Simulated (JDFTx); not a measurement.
**Rb3Bi under changes of volume**

One of the cells (45.817 Å³/atom); the others are scaled copies at fixed shape and fractional positions:

```xyz
4
Lattice="0.0000 4.5084 4.5084 4.5084 0.0000 4.5084 4.5084 4.5084 0.0000" Properties=species:S:1:pos:R:3 pbc="T T T"
Bi    0.0000    0.0000    0.0000
Rb    2.2542    2.2542    2.2542
Rb    4.5084    4.5084    4.5084
Rb    6.7625    6.7625    6.7625
```

The cell comes from a database or a generator and needn't be the stable form of this composition.

* Program: JDFTx 1.7.0 (patched build)
* Functional: PBEsol
* Potentials or basis: PseudoDojo-SR-PBEsol-0.4.1-standard with smoothed tails
* Cutoff: 898 eV
* Density cutoff: 7184 eV
* k mesh: 5 × 5 × 5
* Occupations: fermi-dirac, width 0.05 eV
* Spin: no spin polarisation

| volume (Å³/atom) | energy over the lowest point (meV/atom) | pressure (GPa) |
| --- | --- | --- |
| 43.068 | ? | ? |
| 43.984 | 0.00 | 0.1 |
| 44.901 | 0.24 | -0.2 |
| 45.817 | 1.67 | -0.4 |
| 46.733 | 4.19 | -0.5 |
| 47.650 | 7.69 | -0.7 |
| 48.566 | 12.08 | -0.8 |

**Question.** What does the run at 43.068 Å³/atom give?

**Answer.** Energy over the lowest point 1.09 meV/atom; pressure 0.3 GPa.

Worked out: A Birch-Murnaghan fit of order 3 (a polynomial in V^(-2/3)) to the other rows has its minimum at 44.27 Å³/atom with B0 = V·E''(V) = 10.8 GPa and B' = 3.8. It gives 1.08 meV/atom at 43.068 Å³/atom, against the run's 1.09, and -dE/dV = 0.3 GPa, against 0.3.

Energies are extrapolated to zero smearing.

Run times: 7 timed runs behind this (PBEsol equation of state; inputs of 4 atoms) needed 67 to 84 s of wall time each (median 81 s), on one thread of AMD EPYC 9R45 (Zen 5). Launch command: `jdftx -c 1 -i Rb3Bi.in -o Rb3Bi.out`. The hosts were shared, so the times are rough.
